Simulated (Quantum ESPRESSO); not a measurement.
# ZrS2 in Quantum ESPRESSO: notebook

Runs on ZrS2. Level: PBE. Tasks: work function.

All numbers are computed with Quantum ESPRESSO 7.5; they aren't measurements. Logs are shortened: lines on timing, memory, paths and dates and some standing lists are left out, and cuts for length are marked.

## (1) Starting point

The cell holds a slab with vacuum, 6 atoms: a = 3.630 Å, b = 3.630 Å, c = 23.766 Å, α = 90.00°, β = 90.00°, γ = 120.00°.

## (2) Work function, PBE

pw.in reads:

```
&CONTROL
  calculation = 'scf'
  prefix = 'pwscf'
  outdir = './tmp'
  pseudo_dir = './pseudo'
  tprnfor = .true.
  disk_io = 'low'
/
&SYSTEM
  ibrav = 0
  celldm(1) = 8
  nat = 6
  ntyp = 2
  ecutwfc = 90
  nbnd = 33
  occupations = 'smearing'
  smearing = 'fd'
  degauss = 0.00367493
/
&ELECTRONS
  conv_thr = 6d-09
  electron_maxstep = 150
  mixing_beta = 0.3
  mixing_mode = 'local-TF'
/
ATOMIC_SPECIES
S     32.0600 S.upf
Zr    91.2240 Zr.upf
CELL_PARAMETERS alat
  0.8574630024087  -0.0000000000000   0.0000000000000
 -0.4287315012192   0.7425847428998   0.0000000000000
  0.0000000000000   0.0000000000000   5.6138188470564
ATOMIC_POSITIONS crystal
S      0.6666666667    0.3333333334    0.3155816549
Zr     0.0000000000    0.0000000000    0.3769231546
S      0.3333333333    0.6666666666    0.4382646543
S      0.6666666667    0.3333333334    0.5617353457
Zr     0.0000000000    0.0000000000    0.6230768454
S      0.3333333333    0.6666666666    0.6844183451
K_POINTS automatic
8 8 1 0 0 0
```

pp_density.in reads:

```
&INPUTPP
  prefix = 'pwscf'
  outdir = './tmp'
  filplot = 'density.dat'
  plot_num = 0
/
&PLOT
  nfile = 1
  filepp(1) = 'density.dat'
  iflag = 3
  output_format = 6
  fileout = 'density.cube'
/
```

pp_potential.in reads:

```
&INPUTPP
  prefix = 'pwscf'
  outdir = './tmp'
  filplot = 'potential.dat'
  plot_num = 11
/
&PLOT
  nfile = 1
  filepp(1) = 'potential.dat'
  iflag = 3
  output_format = 6
  fileout = 'potential.cube'
/
```

pp_elf.in reads:

```
&INPUTPP
  prefix = 'pwscf'
  outdir = './tmp'
  filplot = 'elf.dat'
  plot_num = 8
/
&PLOT
  nfile = 1
  filepp(1) = 'elf.dat'
  iflag = 3
  output_format = 6
  fileout = 'elf.cube'
/
```

Potentials or basis: PseudoDojo 0.5 SR PBE stringent.

Started as:

```
$ OMP_NUM_THREADS=1 mpirun -n 2 pw.x -nk 2 -in pw.in > pw.out
$ OMP_NUM_THREADS=1 mpirun -n 1 pp.x -in pp_density.in > pp_density.out
$ OMP_NUM_THREADS=1 mpirun -n 1 pp.x -in pp_potential.in > pp_potential.out
$ OMP_NUM_THREADS=1 mpirun -n 1 pp.x -in pp_elf.in > pp_elf.out
```

pw.out:

```text
This program is part of the open-source Quantum ESPRESSO suite
     for quantum simulation of materials; please cite
[... 13 lines left out ...]
     --------------------
     sticks:   dense  smooth     PW     G-vecs:    dense   smooth      PW
     Sum        1159    1159    313               211081   211081   31211

     Using Slab Decomposition

     bravais-lattice index     =            0
     lattice parameter (alat)  =       8.0000  a.u.
     unit-cell volume          =    1830.1630 (a.u.)^3
     number of atoms/cell      =            6
     number of atomic types    =            2
     number of electrons       =        48.00
     number of Kohn-Sham states=           33
     kinetic-energy cutoff     =      90.0000  Ry
     charge density cutoff     =     360.0000  Ry
     scf convergence threshold =      6.0E-09
     mixing beta               =       0.3000
     number of iterations used =            8  local-TF  mixing
     Exchange-correlation= PBE
                           (   1   4   3   4   0   0   0)

     celldm(1)=   8.000000  celldm(2)=   0.000000  celldm(3)=   0.000000
     celldm(4)=   0.000000  celldm(5)=   0.000000  celldm(6)=   0.000000

     crystal axes: (cart. coord. in units of alat)
               a(1) = (   0.857463  -0.000000   0.000000 )
               a(2) = (  -0.428732   0.742585   0.000000 )
               a(3) = (   0.000000   0.000000   5.613819 )

     reciprocal axes: (cart. coord. in units 2 pi/alat)
               b(1) = (  1.166231  0.673324 -0.000000 )
               b(2) = (  0.000000  1.346648 -0.000000 )
               b(3) = ( -0.000000 -0.000000  0.178132 )

     PseudoPot. # 1 for S  read from file:
     S.upf
     Pseudo is Norm-conserving + core correction, Zval =  6.0
     Generated using ONCVPSP code by D. R. Hamann
     Using radial grid of 1148 points,  6 beta functions with:
                l(1) =   0
                l(2) =   0
                l(3) =   1
                l(4) =   1
                l(5) =   2
                l(6) =   2

     PseudoPot. # 2 for Zr read from file:
     Zr.upf
     Pseudo is Norm-conserving + core correction, Zval = 12.0
     Generated using ONCVPSP code by D. R. Hamann
     Using radial grid of 1622 points,  6 beta functions with:
                l(1) =   0
                l(2) =   0
                l(3) =   1
                l(4) =   1
                l(5) =   2
                l(6) =   2

     atomic species   valence    mass     pseudopotential
     S                 6.00    32.06000     S ( 1.00)
     Zr               12.00    91.22400     Zr( 1.00)

     12 Sym. Ops., with inversion, found

   Cartesian axes

     site n.     atom                  positions (alat units)
         1        S      tau(   1) = (   0.4287315   0.2475282   1.7716182  )
         2        Zr     tau(   2) = (   0.0000000   0.0000000   2.1159783  )
         3        S      tau(   3) = (  -0.0000000   0.4950565   2.4603384  )
         4        S      tau(   4) = (   0.4287315   0.2475282   3.1534805  )
         5        Zr     tau(   5) = (   0.0000000   0.0000000   3.4978405  )
         6        S      tau(   6) = (  -0.0000000   0.4950565   3.8422006  )

     number of k points=    10  Fermi-Dirac smearing, width (Ry)=  0.0037
                       cart. coord. in units 2pi/alat
        k(    1) = (   0.0000000   0.0000000   0.0000000), wk =   0.0312500
        k(    2) = (   0.0000000   0.1683310   0.0000000), wk =   0.1875000
        k(    3) = (   0.0000000   0.3366619   0.0000000), wk =   0.1875000
        k(    4) = (   0.0000000   0.5049929   0.0000000), wk =   0.1875000
        k(    5) = (   0.0000000  -0.6733238   0.0000000), wk =   0.0937500
        k(    6) = (   0.1457789   0.2524964   0.0000000), wk =   0.1875000
        k(    7) = (   0.1457789   0.4208274   0.0000000), wk =   0.3750000
        k(    8) = (   0.1457789   0.5891583   0.0000000), wk =   0.3750000
        k(    9) = (   0.2915578   0.5049929   0.0000000), wk =   0.1875000
        k(   10) = (   0.2915578   0.6733238   0.0000000), wk =   0.1875000

     Dense  grid:   211081 G-vectors     FFT dimensions: (  45,  45, 288)

     Initial potential from superposition of free atoms

     starting charge      47.9951, renormalised to      48.0000

     negative rho (up, down):  1.052E-05 0.000E+00
     Starting wfcs are   36 randomized atomic wfcs

     Self-consistent Calculation

     iteration #  1     ecut=    90.00 Ry     beta= 0.30
     Davidson diagonalization with overlap
     ethr =  1.00E-02,  avg # of iterations =  3.5

     Threshold (ethr) on eigenvalues was too large:
     Diagonalizing with lowered threshold

     Davidson diagonalization with overlap
     ethr =  7.96E-04,  avg # of iterations =  1.3

     total energy              =    -291.24319899 Ry
     estimated scf accuracy    <       0.38698063 Ry

     iteration #  2     ecut=    90.00 Ry     beta= 0.30
     Davidson diagonalization with overlap
     ethr =  8.06E-04,  avg # of iterations =  1.0

     negative rho (up, down):  4.766E-06 0.000E+00

     total energy              =    -291.16226496 Ry
     estimated scf accuracy    <       0.21256913 Ry

     iteration #  3     ecut=    90.00 Ry     beta= 0.30
     Davidson diagonalization with overlap
     ethr =  4.43E-04,  avg # of iterations =  3.3

     total energy              =    -291.19442905 Ry
     estimated scf accuracy    <       0.02167696 Ry

     iteration #  4     ecut=    90.00 Ry     beta= 0.30
     Davidson diagonalization with overlap
     ethr =  4.52E-05,  avg # of iterations =  3.3

     total energy              =    -291.19320394 Ry
     estimated scf accuracy    <       0.00973388 Ry

     iteration #  5     ecut=    90.00 Ry     beta= 0.30
     Davidson diagonalization with overlap
     ethr =  2.03E-05,  avg # of iterations =  2.5

     negative rho (up, down):  1.959E-06 0.000E+00

     total energy              =    -291.19463552 Ry
     estimated scf accuracy    <       0.00261557 Ry

     iteration #  6     ecut=    90.00 Ry     beta= 0.30
     Davidson diagonalization with overlap
     ethr =  5.45E-06,  avg # of iterations =  5.3

     total energy              =    -291.19407383 Ry
     estimated scf accuracy    <       0.00751398 Ry
[... 71 lines left out ...]
     iteration # 15     ecut=    90.00 Ry     beta= 0.30
     Davidson diagonalization with overlap
     ethr =  3.64E-09,  avg # of iterations =  2.4

     negative rho (up, down):  2.705E-05 0.000E+00

     total energy              =    -291.19469222 Ry
     estimated scf accuracy    <       0.00000021 Ry

     iteration # 16     ecut=    90.00 Ry     beta= 0.30
     Davidson diagonalization with overlap
     ethr =  4.40E-10,  avg # of iterations =  2.4

     negative rho (up, down):  4.551E-06 0.000E+00

     total energy              =    -291.19469219 Ry
     estimated scf accuracy    <       0.00000013 Ry

     iteration # 17     ecut=    90.00 Ry     beta= 0.30
     Davidson diagonalization with overlap
     ethr =  2.64E-10,  avg # of iterations =  1.9

     negative rho (up, down):  9.225E-06 0.000E+00

     total energy              =    -291.19469221 Ry
     estimated scf accuracy    <       0.00000002 Ry

     iteration # 18     ecut=    90.00 Ry     beta= 0.30
     Davidson diagonalization with overlap
     ethr =  3.77E-11,  avg # of iterations =  3.2

     End of self-consistent calculation

          k = 0.0000 0.0000 0.0000 ( 26457 PWs)   bands (ev):

   -48.4912 -48.4912 -26.5711 -26.5707 -26.4057 -26.4057 -26.4057 -26.4057
   -12.2695 -12.1127 -11.1141 -10.8984  -3.8375  -3.2469  -2.3247  -2.3247
    -2.3021  -2.3021  -0.9810  -0.0452   0.2874   0.2874   0.3649   0.3649
     2.0082   2.0082   2.0278   2.0278   2.8315   3.0656   5.4710   5.4712
     5.6833

          k = 0.0000 0.1683 0.0000 ( 26426 PWs)   bands (ev):

   -48.4880 -48.4880 -26.5616 -26.5612 -26.4495 -26.4495 -26.4151 -26.4150
   -12.1061 -11.9514 -11.1249 -10.9305  -3.6434  -3.0913  -2.6848  -2.5080
    -2.2382  -2.2049  -0.6702  -0.6385  -0.4585  -0.1193  -0.0228   0.1268
     2.0639   2.0872   2.5086   2.5214   3.0356   3.3254   4.9881   5.0799
     5.3777

          k = 0.0000 0.3367 0.0000 ( 26430 PWs)   bands (ev):

   -48.4802 -48.4802 -26.5557 -26.5556 -26.5361 -26.5359 -26.4375 -26.4375
   -11.7025 -11.5594 -11.1330 -10.9915  -3.3650  -2.9830  -2.8353  -2.5685
    -2.1000  -2.0781  -2.0409  -1.8437  -0.5930  -0.4808  -0.3336  -0.0117
     1.7791   1.8293   3.2028   3.2374   3.4770   3.7198   4.9204   5.2509
     5.4127

          k = 0.0000 0.5050 0.0000 ( 26386 PWs)   bands (ev):

   -48.4725 -48.4725 -26.6557 -26.6556 -26.5142 -26.5140 -26.4599 -26.4599
   -11.3977 -11.3019 -10.9780 -10.8848  -3.7081  -3.5674  -2.9502  -2.5863
    -2.1254  -2.1171  -2.0350  -1.7730  -0.9551  -0.7044  -0.5708  -0.4600
     1.4762   1.5725   3.6400   3.6742   3.9080   4.0283   5.6929   5.8731
     5.9513

          k = 0.0000-0.6733 0.0000 ( 26324 PWs)   bands (ev):

   -48.4692 -48.4692 -26.6970 -26.6969 -26.5045 -26.5043 -26.4691 -26.4691
   -11.3565 -11.3010 -10.7908 -10.7293  -4.0676  -4.0066  -2.7116  -2.3849
    -2.1686  -2.0797  -2.0237  -1.9235  -1.1524  -0.6785  -0.5990  -0.5301
     1.3585   1.4648   3.8222   3.8276   4.1637   4.1690   5.8440   6.1256
     6.3082

          k = 0.1458 0.2525 0.0000 ( 26431 PWs)   bands (ev):

   -48.4825 -48.4825 -26.5453 -26.5450 -26.5184 -26.5184 -26.4358 -26.4358
   -11.8173 -11.6688 -11.1393 -10.9825  -3.3557  -2.9314  -2.8906  -2.5801
    -2.2204  -2.2050  -1.4524  -1.3482  -0.7854  -0.7482  -0.2256   0.0857
     2.3588   2.4262   2.5085   2.5848   3.5139   3.7377   4.9375   5.1444
     5.2011

          k = 0.1458 0.4208 0.0000 ( 26402 PWs)   bands (ev):

   -48.4747 -48.4747 -26.6103 -26.6102 -26.5221 -26.5219 -26.4689 -26.4688
   -11.4148 -11.2881 -11.1094 -11.0118  -3.3248  -3.0798  -2.9609  -2.7286
    -2.4158  -2.0700  -1.9264  -1.7236  -1.2359  -1.1100  -0.5143  -0.2933
     2.0686   2.1876   3.0196   3.1674   3.9840   4.0263   5.0166   5.2094
     5.6912

          k = 0.1458 0.5892 0.0000 ( 26367 PWs)   bands (ev):

   -48.4692 -48.4692 -26.6735 -26.6734 -26.5052 -26.5051 -26.4930 -26.4929
   -11.2852 -11.2216 -10.8761 -10.8151  -3.7934  -3.7288  -2.9136  -2.6836
    -2.1085  -1.9912  -1.8833  -1.7592  -1.3101  -1.1560  -1.0004  -0.6723
     1.8614   2.0026   3.5802   3.6552   4.0107   4.0258   5.4468   5.5575
     6.4560

          k = 0.2916 0.5050 0.0000 ( 26376 PWs)   bands (ev):

   -48.4692 -48.4692 -26.6406 -26.6405 -26.5286 -26.5286 -26.5036 -26.5035
   -11.1524 -11.0560 -11.0225 -10.9874  -3.3327  -3.3097  -3.0844  -2.8628
    -2.2439  -2.0554  -1.8800  -1.7782  -1.7616  -1.5367  -0.8253  -0.7941
     2.5840   2.6122   2.9843   3.2307   3.9522   3.9763   5.1079   5.2592
     6.4047

          k = 0.2916 0.6733 0.0000 ( 26290 PWs)   bands (ev):

   -48.4670 -48.4670 -26.6421 -26.6420 -26.5620 -26.5620 -26.4983 -26.4982
   -11.0976 -11.0651 -10.9042 -10.8860  -3.3808  -3.3727  -3.0142  -2.9359
    -2.4375  -2.3354  -1.7193  -1.6798  -1.6584  -1.5517  -1.1040  -1.0729
     2.5604   2.6287   3.4918   3.5927   3.6336   3.7036   5.3829   5.5443
     6.0158

     the Fermi energy is     0.8499 ev

!    total energy              =    -291.19469220 Ry
     estimated scf accuracy    <          1.3E-09 Ry
     smearing contrib. (-TS)   =      -0.00000040 Ry
     internal energy E=F+TS    =    -291.19469180 Ry

     The total energy is F=E-TS. E is the sum of the following terms:
     one-electron contribution =   -1649.64062892 Ry
     hartree contribution      =     829.77072851 Ry
     xc contribution           =     -65.27326954 Ry
     ewald contribution        =     593.94847816 Ry

     convergence has been achieved in  18 iterations

     Forces acting on atoms (cartesian axes, Ry/au):

     atom    1 type  1   force =     0.00000000   -0.00000000   -0.00760069
     atom    2 type  2   force =     0.00000000    0.00000000   -0.00161991
     atom    3 type  1   force =     0.00000000   -0.00000000    0.00371719
     atom    4 type  1   force =     0.00000000    0.00000000   -0.00371719
     atom    5 type  2   force =    -0.00000000    0.00000000    0.00161991
     atom    6 type  1   force =     0.00000000    0.00000000    0.00760069

     Total force =     0.012183     Total SCF correction =     0.000095

=------------------------------------------------------------------------------=
   JOB DONE.
=------------------------------------------------------------------------------=
```

Wall time 2.4 min (2 MPI ranks of Intel Xeon 6975P-C (Granite Rapids), shared host); peak memory 0.88 GiB.

Results:

```yaml
Free_energy: -3961.9056 eV
Largest_force: 0.195 eV/Å
Band_gap_on_the_k_mesh: 0.99 eV, indirect (least direct gap 1.64 eV)
Ionisation_potential_of_the_upper_face: 6.36 eV
Electron_affinity_of_the_upper_face: 5.36 eV
```

Forces in eV/Å, atoms in the order of the input:
```
S    0.000  0.000 -0.195
Zr   0.000  0.000 -0.042
S    0.000  0.000  0.096
S    0.000  0.000 -0.096
Zr   0.000  0.000  0.042
S    0.000  0.000  0.195
```

Levels at points of the mesh, in eV from the valence-band top:
| k point | band 22 | band 23 | band 24 | band 25 | band 26 | band 27 |
| --- | --- | --- | --- | --- | --- | --- |
| (0.00, 0.00, 0.00) | -0.08 | 0.00 | 0.00 | 1.64 | 1.64 | 1.66 |
| (0.00, -0.50, 0.00) | -1.04 | -0.96 | -0.90 | 0.99 | 1.10 | 3.46 |

Caveat: ionisation potential and electron affinity come from Kohn-Sham levels, which understate the gap.

(Continued in part 2 of 2.)
